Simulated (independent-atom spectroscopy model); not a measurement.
## Microprobe k-ratios of RbYS₂

Material: RbYS₂, density 3.675 g/cm³ (from a cell in the Crystallography Open Database). Simulated microprobe data: single-scattering Monte Carlo (8000 tracks, Dirac elastic cross sections, Joy-Luo stopping), k-ratios against notional pure-element standards, absorption on the way out, no fluorescence or Coster-Kronig feeding. H to Be give no line.

Beam 15 keV at normal incidence, take-off angle 52.5°.

```csv
line,mass share (%),k-ratio,k / mass fraction,escaping fraction,mean depth (nm)
Rb Lα,35.8,0.340,0.95,0.83,470
Y Lα,37.3,0.295,0.79,0.71,470
S Kα,26.9,0.218,0.81,0.67,460
```

Run: 0.52 s of CPU time on 1 thread of Intel(R) Xeon(R) Processor @ 2.60GHz (shared host), peak memory 0.87 GiB. The time includes the standards where they had not yet been cached.
